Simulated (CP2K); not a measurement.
SiC (Moissanite 3C):

```
Si C
1.0
     3.08157    0.00000    0.00000
     1.54079    2.66872    0.00000
     1.54079    0.88957    2.51609
Si C
1 1
Direct
  0.00000 0.00000 0.00000
  0.75000 0.75000 0.75000
```

Base run:

```yaml
Program: CP2K 2026.2
Functional: PBE
Potentials_or_basis: POTENTIAL_UZH Si GTH-PBE-q4, C GTH-PBE-q4; TZVP-MOLOPT-PBE-GTH basis
Density_cutoff: 6123 eV
k_mesh: 10 × 10 × 10
Occupations: fermi-dirac, width 0.05 eV
Spin: no spin polarisation
```

Its results: band gap on the k mesh 1.55 eV, indirect (least direct gap 4.73 eV); pressure 2.7 GPa.

Q: The run is repeated on the same cell with these changes: functional from PBE to PBEsol. What comes out?

A: Band gap on the k mesh 1.41 eV, indirect (least direct gap 4.62 eV); pressure 1.7 GPa.

PBEsol binds more tightly than PBE, so the same cell stands under less pressure.

Caveats: the basis of atomic orbitals isn't converged, which shifts pressures, moduli and gaps; the potentials were made for another functional, which shifts forces and pressure (some runs).

Wall times with 2 atoms in the input: PBE band structure, 47 s; PBEsol band structure, 75 s. They ran on one thread of Arm Neoverse V2. Launch command: `OMP_NUM_THREADS=1 cp2k.psmp -i sic_bands.inp -o sic_bands.out`. Each time covers all that its run computed. The hosts were shared with other jobs, which can slow a run.
